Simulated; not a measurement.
**BiIO4, one structure, two calculations**

Cell: a computed structure from the Materials Project (it need not be an observed phase), its atoms then relaxed with PBE in this cell.

```cif
data_BiIO4
_symmetry_space_group_name_H-M 'Pca2_1'
_symmetry_Int_Tables_number 29
_cell_length_a 5.6411
_cell_length_b 11.0681
_cell_length_c 5.7123
_cell_angle_alpha 90.000
_cell_angle_beta 90.000
_cell_angle_gamma 90.000
loop_
_atom_site_label
_atom_site_type_symbol
_atom_site_symmetry_multiplicity
_atom_site_Wyckoff_symbol
_atom_site_fract_x
_atom_site_fract_y
_atom_site_fract_z
Bi Bi 4 a 0.4858 0.1107 0.3102
I I 4 a 0.0006 0.3693 0.3319
O9 O 4 a 0.2423 0.9992 0.0713
O13 O 4 a 0.1184 0.2195 0.4232
O17 O 4 a 0.8440 0.2986 0.0794
O21 O 4 a 0.2576 0.4352 0.1724
```

One atom of each set is listed.

First run. The numbers come from a DFT calculation (PBE, plane waves and PAW, scalar-relativistic, 420 eV cutoff, Γ-centred 4×2×4 k-points, Fermi–Dirac smearing 0.02 eV).

| site | V_zz (10²¹ V/m²) | η |
| --- | --- | --- |
| Bi | 13.51 | 0.76 |
| I | -49.3 | 0.03 |
| O9 | 2.06 | 0.36 |
| O13 | 14.16 | 0.40 |
| O17 | 13.76 | 0.10 |
| O21 | 13.71 | 0.20 |

Second run. The same atoms and settings, except that the functional is r2SCAN and the cutoff is 500 eV.

**Question.** Given the first result, estimate the second.

**Answer.** 

| site | V_zz | η | change of V_zz |
| --- | --- | --- | --- |
| Bi | 14.86 | 0.88 | +1.35 |
| I | -52.9 | 0.04 | -3.66 |
| O9 | 2.18 | 0.29 | +0.12 |
| O13 | 14.84 | 0.37 | +0.68 |
| O17 | 14.51 | 0.08 | +0.75 |
| O21 | 14.47 | 0.18 | +0.76 |

The largest change of V_zz is on I, from -49.3 to -52.9. In per cent, |V_zz| changes by +10 on Bi, +7 on I, +5 to +6 on O (all sites that start above 0.5).

Spin–orbit coupling is left out, which by the program's warning shifts gradients at and beside heavy atoms such as Bi by some per cent, and by up to a factor of two.
For the second run: The largest force is 0.9 eV/Å, so the atoms aren't at the calculated equilibrium and relaxing them would move these values. With these PAW files V_zz is typically within 2 to 3 % of all-electron values, but misses above 10 % occur on I.

Run times: of two timed runs behind this (inputs of 24 atoms), the shorter needed 3.8 min of wall time and the longer 7.2 min, on one thread of Arm Neoverse V2. Launch command: `dft run input.yaml --threads 1 --pin off --max-ram 3072MiB --backend cpu --events-out ev --progress --plain --runs-dir out`. The hosts were shared, so the times are rough. The program was a development build.
